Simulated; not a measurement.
**MoSe2 (P6_3/mmc): electronic structure**

Aim: bands, density of states, charges and moments of MoSe2 (P6_3/mmc) at its relaxed cell.

The COD entry's cell or inner coordinates are ideal or old and differ from later refinements, so a difference from it is no clean test against experiment.

Program: an electronic-structure code. Level of theory: DFT PBE, scalar-relativistic, plane waves, PAW. These are calculated values, not measurements.

The runs add the D3(BJ) dispersion term to the functional named.

## Step 1: Starting point

It takes space group P6_3/mmc (No. 194, hexagonal). The conventional cell has a = 3.277 Å, b = 3.277 Å, c = 12.734 Å, α = 90.00°, β = 90.00°, γ = 120.00°. Around Mo (site symmetry -6m2) lie 6 Se at 2.53 Å. Around Se (site symmetry 3m) lie 3 Mo at 2.53 Å.

As a file:

```
CELL_PARAMETERS angstrom
3.27690 0.00000 0.00000
-1.63845 2.83788 0.00000
0.00000 0.00000 12.73411
ATOMIC_POSITIONS crystal
Mo 0.33333 0.66667 0.25000
Mo 0.66667 0.33333 0.75000
Se 0.33333 0.66667 0.61854
Se 0.66667 0.33333 0.11854
Se 0.33333 0.66667 0.88146
Se 0.66667 0.33333 0.38146
```

## Step 2: The electronic structure

File input.yaml:

```yaml
crystal:
  lattice:
    - [3.2769031934, 0.0, 0.0]
    - [-1.6384515967, 2.8378814112, 0.0]
    - [0.0, 0.0, 12.73411334]
  atoms:
    - { symbol: Mo, position: [0.3333333333, 0.6666666667, 0.25] }
    - { symbol: Mo, position: [0.6666666667, 0.3333333333, 0.75] }
    - { symbol: Se, position: [0.3333333333, 0.6666666667, 0.6185407763] }
    - { symbol: Se, position: [0.6666666667, 0.3333333333, 0.1185407763] }
    - { symbol: Se, position: [0.3333333333, 0.6666666667, 0.8814592237] }
    - { symbol: Se, position: [0.6666666667, 0.3333333333, 0.3814592237] }
basis:
  ecutwfc: 420
  ecutrho_ratio: 4
kpoints:
  mp_grid: { grid: [10, 10, 4] }
  band_path:
    path:
      - [[0.0, 0.0, 0.0], [0.5, 0.0, 0.0], [0.33333333, 0.33333333, 0.0], [0.0, 0.0, 0.0], [0.0, 0.0, 0.5], [0.5, 0.0, 0.5], [0.33333333, 0.33333333, 0.5], [0.0, 0.0, 0.5]]
      - [[0.5, 0.0, 0.5], [0.5, 0.0, 0.0]]
      - [[0.33333333, 0.33333333, 0.5], [0.33333333, 0.33333333, 0.0]]
    npoints: 14
hamiltonian:
  xc: pbe
  dispersion: d3bj
scf:
  occupations: { method: gaussian, width: 0.05 }
  n_extra_bands: 23
output:
  forces: true
  stress: true
  eigenvalues: true
  populations: true
  dos: { projected: true, de: 0.02, nscf_kmesh: { grid: [15, 15, 6] } }
  bader: true
```

Run with:

```
> dft run input.yaml --threads 4 --pin off --max-ram 10240MiB --backend cpu --events-out ev --progress --plain --runs-dir out
```

What does the calculation give? Wanted: pressure; gap; Bader charges.

**Answer**, as computed:

```
     quantity                          value
     pressure                       0.01 GPa
          gap  0.74 eV on the path, indirect
Bader charges           Mo +0.96; Se -0.48 e
```

It has an indirect gap of 0.74 eV on the path (valence top at Γ, conduction bottom between K and Γ); the top 1 eV of the valence band is led by Mo 4d (59 % of the projected weight, then Se 4p with 38 %), the lowest 0.5 eV of the conduction band by Mo 4d (65 % of the projected weight, then Se 4p with 32 %). It is the Kohn-Sham gap of a semilocal functional; such gaps usually fall short of measured ones. Mo gives up the most charge, +0.96 e by Bader's partition. Against the measured lattice constant a of MoSe2, 3.288 Å (a printed reference work, data compilation), the calculated 3.277 Å is off by -0.3 %. The calculation is for 0 K without zero-point motion. Measured lattice constant c of MoSe2: 12.93 Å (quoted in “Pressure coefficients for direct optical transitions in MoS2, MoSe2, WS2, and WSe2 crystals and semiconductor to metal transitions”, 2016, pmc:4877596). This calculation gives 12.734 Å (-1.5 %).

**Sources of the measured values.**

For the layered 2H phase, a pair-distribution-function refinement of powder at room temperature gives $a = 3.2875$ Å and $c = 12.9255$ Å [6]. Rietveld refinement of commercial platelets gives $a = 3.285 \pm 0.003$ Å, $c = 12.921 \pm 0.003$ Å and a cell volume of $120.8 \pm 0.2$ Å$^3$ [4], in agreement to within about 0.1 %. An earlier experimental $c$ of 12.93 Å is quoted in [5]. Layer spacings read from electron micrographs are coarser: about 0.64 nm in powder [10], 0.65 nm in a nine-layer film on graphite [11] and 6.7 Å in a few-layer film [8], against roughly 6.5 Å from half of $c$. The indirect gap of a bulk crystal at room temperature is $1.137 \pm 0.001$ eV from photoluminescence and $1.16 \pm 0.02$ eV from a Tauc analysis of absorbance, a difference that the source ascribes to a Stokes shift [1]; it is, however, no larger than about one Tauc uncertainty. The direct A transition at K lies at 1.56 eV at 295 K in photoreflectance [3]. Exciton binding and electron–phonon coupling both place this transition below the static single-particle gap at K. Under hydrostatic pressure the A and B transitions rise by $2.3 \pm 0.1$ and $4.0 \pm 0.1$ meV/kbar [5]. Soft-X-ray photoemission at 14 K, with a resolution of roughly 0.1 eV, shows the top valence bands split by 190 meV at H, which the source takes as the spin–orbit splitting, and by 230 meV at K, where interlayer interaction also contributes [7].

Raman shifts of platelets, fitted linearly up to 7 GPa, increase by $1.68 \pm 0.08$ ($E_{1g}$), $1.3 \pm 0.2$ ($E_{2g}^1$) and $2.9 \pm 0.1$ cm$^{-1}$/GPa ($A_{1g}$) [4]. Metallization pressures spread widely. Infrared transmittance of a crystal in KBr gives an extrapolated indirect gap of 0.4 eV at 20.2 GPa and closure near 40 GPa, without a structural transition [2]; resistivity from the same study, in cubic BN, is quoted as showing metallization complete near 40 GPa [10]. Powder becomes metallic at about 26.1 GPa without a pressure medium and 29.4 GPa in helium [10], while an earlier Raman study in NaCl is quoted at about 18 GPa [10]. The criteria differ (gap extrapolation, transport, changes in Raman spectra), as do the stress conditions, and both may contribute to the spread. In core-level photoemission, a powder electrode has Mo $3d_{5/2}$ at 229.1 eV, Mo $3d_{3/2}$ at 232.2 eV and Se $3d_{5/2}$ at 54.6 eV [9]. The resulting Mo–Se $3d_{5/2}$ separation of 174.5 eV, which is free of the energy reference, matches the 174.4 eV of a slightly Se-poor film on sapphire [8]. Muon spin rotation on samples with dilute intrinsic defects finds a local field saturating near 310 mT at low temperature, interpreted as long-range static magnetic order [6]; this is unusual for a compound generally known as non-magnetic, and is no test of a calculation on the defect-free crystal.

Sources

[1] "Raman Scattering with infrared excitation resonant with MoSe$_2$ indirect band gap" (2022, arXiv:2208.02505)
[2] "Pressure induced metallization with absence of structural transition in layered molybdenum diselenide" (2015, doi:10.1038/ncomms8312)
[3] "Photoacoustic and modulated reflectance studies of indirect and direct band gap in van der Waals crystals" (2017, doi:10.1038/s41598-017-15763-1)
[4] "Mn-Intercalated MoSe$_2$ under pressure: electronic structure and vibrational characterization of a dilute magnetic semiconductor" (2019, arXiv:1906.09923)
[5] "Pressure coefficients for direct optical transitions in MoS2, MoSe2, WS2, and WSe2 crystals and semiconductor to metal transitions" (2016, doi:10.1038/srep26663)
[6] "Magnetism in Semiconducting Molybdenum Dichalcogenides" (2017, arXiv:1711.05392)
[7] "k-dependent proximity-induced modulation of spin-orbit interaction in MoSe2 interfaced with amorphous Pb" (2023, arXiv:2310.11317)
[8] "Structural and Electrical Properties of MoTe$_2$ and MoSe$_2$ Grown by Molecular Beam Epitaxy" (2016, arXiv:1603.02656)
[9] "Molybdenum dichalcogenide cathodes for aluminium-ion batteries" (2019, arXiv:1912.10607)
[10] "Pressure-induced metallization in MoSe2 under different pressure conditions" (2019, doi:10.1039/c8ra09441a)
[11] "Molecular beam epitaxial growth of MoSe2 on graphite, CaF2 and graphene" (2014, arXiv:1412.5728)

From a printed reference work, data compilation, for a bulk crystal of MoSe2: lattice constant a 3.288 Å.

“Pressure coefficients for direct optical transitions in MoS2, MoSe2, WS2, and WSe2 crystals and semiconductor to metal transitions”, 2016, pmc:4877596 quotes, for a bulk crystal of MoSe2: lattice constant c 12.93 Å.

The PBE+D3(BJ) single point behind this (6 atoms in its input) needed 29 s of wall time on 4 threads of Arm Neoverse V2, with a peak memory of 0.87 GiB. The host was shared, so the time is rough. The program was a development build.
